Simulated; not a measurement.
Input, command and steps of a relaxation.

```yaml
crystal:
  lattice:
    - [4.68607869, 0.0, 0.0]
    - [0.0, 4.68607869, 0.0]
    - [0.0, 0.0, 4.68607869]
  atoms:
    - { symbol: Si, position: [0.15809888, 0.34190112, 0.65809888] }
    - { symbol: Si, position: [0.34190112, 0.65809888, 0.15809888] }
    - { symbol: Si, position: [0.65809888, 0.15809888, 0.34190112] }
    - { symbol: Si, position: [0.84190112, 0.84190112, 0.84190112] }
    - { symbol: Rh, position: [0.84670727, 0.65329273, 0.34670727] }
    - { symbol: Rh, position: [0.65329273, 0.34670727, 0.84670727] }
    - { symbol: Rh, position: [0.34670727, 0.84670727, 0.65329273] }
    - { symbol: Rh, position: [0.15329273, 0.15329273, 0.15329273] }
basis:
  ecutwfc: 420
kpoints:
  mp_grid: { grid: [8, 8, 8] }
hamiltonian:
  xc: pbe
scf:
  occupations: { method: gaussian, width: 0.1 }
output:
  forces: true
  stress: true
  eigenvalues: true
  write_density: true
  write_potential: true
  elf: true
  volumetric_format: npy
relax:
  adjacent_minimum: "off"
  f_tol: 0.005
  max_steps: 80
  cell: { stress_tol: 0.05 }
```

```bash
dft run input.yaml --threads 2 --pin off --max-ram 5120MiB --backend cpu --events-out ev --progress --plain --runs-dir out
```

Computed with DFT PBE, scalar-relativistic, plane waves, PAW.

Of 6 frames 6 are shown, positions in Å and forces in eV/Å; the SCF threshold varies from step to step. Steps run on the plane waves of an earlier cell, with a Pulay correction in the pressure. The basis is chosen afresh for the last frame, the zero of the energies, and at times for earlier ones too; energy and pressure step there, also at an unchanged geometry.

```xyz
8
Lattice="4.6861 0.0000 0.0000 0.0000 4.6861 0.0000 0.0000 0.0000 4.6861" Properties=species:S:1:pos:R:3:forces:R:3 pbc="T T T" step=1 free_energy_over_end_meV_per_atom=3.93 pressure_GPa=4.81
Si    0.7409    1.6022    3.0839   -0.0171    0.0171   -0.0171
Si    1.6022    3.0839    0.7409    0.0171   -0.0171   -0.0171
Si    3.0839    0.7409    1.6022   -0.0171   -0.0171    0.0171
Si    3.9452    3.9452    3.9452    0.0171    0.0171    0.0171
Rh    3.9677    3.0614    1.6247    0.0082   -0.0082    0.0082
Rh    3.0614    1.6247    3.9677   -0.0082    0.0082    0.0082
Rh    1.6247    3.9677    3.0614    0.0082    0.0082   -0.0082
Rh    0.7183    0.7183    0.7183   -0.0082   -0.0082   -0.0082
8
Lattice="4.7219 0.0000 0.0000 0.0000 4.7219 0.0000 0.0000 0.0000 4.7219" Properties=species:S:1:pos:R:3:forces:R:3 pbc="T T T" step=2 free_energy_over_end_meV_per_atom=0.28 pressure_GPa=-0.60
Si    0.7471    1.6139    3.1081    0.0012   -0.0012    0.0012
Si    1.6139    3.1081    0.7471   -0.0012    0.0012    0.0012
Si    3.1081    0.7471    1.6139    0.0012    0.0012   -0.0012
Si    3.9748    3.9748    3.9748   -0.0012   -0.0012   -0.0012
Rh    3.9985    3.0844    1.6375    0.0196   -0.0196    0.0196
Rh    3.0844    1.6375    3.9985   -0.0196    0.0196    0.0196
Rh    1.6375    3.9985    3.0844    0.0196    0.0196   -0.0196
Rh    0.7234    0.7234    0.7234   -0.0196   -0.0196   -0.0196
8
Lattice="4.7179 0.0000 0.0000 0.0000 4.7179 0.0000 0.0000 0.0000 4.7179" Properties=species:S:1:pos:R:3:forces:R:3 pbc="T T T" step=3 free_energy_over_end_meV_per_atom=0.17 pressure_GPa=-0.03
Si    0.7462    1.6128    3.1052    0.0008   -0.0008    0.0008
Si    1.6128    3.1052    0.7462   -0.0008    0.0008    0.0008
Si    3.1052    0.7462    1.6128    0.0008    0.0008   -0.0008
Si    3.9718    3.9718    3.9718   -0.0008   -0.0008   -0.0008
Rh    3.9960    3.0810    1.6370    0.0147   -0.0147    0.0147
Rh    3.0810    1.6370    3.9960   -0.0147    0.0147    0.0147
Rh    1.6370    3.9960    3.0810    0.0147    0.0147   -0.0147
Rh    0.7220    0.7220    0.7220   -0.0147   -0.0147   -0.0147
8
Lattice="4.7181 0.0000 0.0000 0.0000 4.7181 0.0000 0.0000 0.0000 4.7181" Properties=species:S:1:pos:R:3:forces:R:3 pbc="T T T" step=4 free_energy_over_end_meV_per_atom=0.14 pressure_GPa=-0.04
Si    0.7458    1.6132    3.1049    0.0042   -0.0042    0.0042
Si    1.6132    3.1049    0.7458   -0.0042    0.0042    0.0042
Si    3.1049    0.7458    1.6132    0.0042    0.0042   -0.0042
Si    3.9723    3.9723    3.9723   -0.0042   -0.0042   -0.0042
Rh    3.9979    3.0793    1.6388    0.0078   -0.0078    0.0078
Rh    3.0793    1.6388    3.9979   -0.0078    0.0078    0.0078
Rh    1.6388    3.9979    3.0793    0.0078    0.0078   -0.0078
Rh    0.7202    0.7202    0.7202   -0.0078   -0.0078   -0.0078
8
Lattice="4.7180 0.0000 0.0000 0.0000 4.7180 0.0000 0.0000 0.0000 4.7180" Properties=species:S:1:pos:R:3:forces:R:3 pbc="T T T" step=5 free_energy_over_end_meV_per_atom=0.13 pressure_GPa=0.01
Si    0.7460    1.6130    3.1050    0.0021   -0.0021    0.0021
Si    1.6130    3.1050    0.7460   -0.0021    0.0021    0.0021
Si    3.1050    0.7460    1.6130    0.0021    0.0021   -0.0021
Si    3.9720    3.9720    3.9720   -0.0021   -0.0021   -0.0021
Rh    3.9996    3.0774    1.6406    0.0006   -0.0006    0.0006
Rh    3.0774    1.6406    3.9996   -0.0006    0.0006    0.0006
Rh    1.6406    3.9996    3.0774    0.0006    0.0006   -0.0006
Rh    0.7184    0.7184    0.7184   -0.0006   -0.0006   -0.0006
8
Lattice="4.7180 0.0000 0.0000 0.0000 4.7180 0.0000 0.0000 0.0000 4.7180" Properties=species:S:1:pos:R:3:forces:R:3 pbc="T T T" step=6 free_energy_over_end_meV_per_atom=0.00 pressure_GPa=0.01
Si    0.7460    1.6130    3.1050    0.0021   -0.0021    0.0021
Si    1.6130    3.1050    0.7460   -0.0021    0.0021    0.0021
Si    3.1050    0.7460    1.6130    0.0021    0.0021   -0.0021
Si    3.9720    3.9720    3.9720   -0.0021   -0.0021   -0.0021
Rh    3.9996    3.0774    1.6406    0.0007   -0.0007    0.0007
Rh    3.0774    1.6406    3.9996   -0.0007    0.0007    0.0007
Rh    1.6406    3.9996    3.0774    0.0007    0.0007   -0.0007
Rh    0.7184    0.7184    0.7184   -0.0007   -0.0007   -0.0007
```

It took 66 s on 2 threads of Arm Neoverse V2, with other jobs on the host, peak memory 0.47 GiB.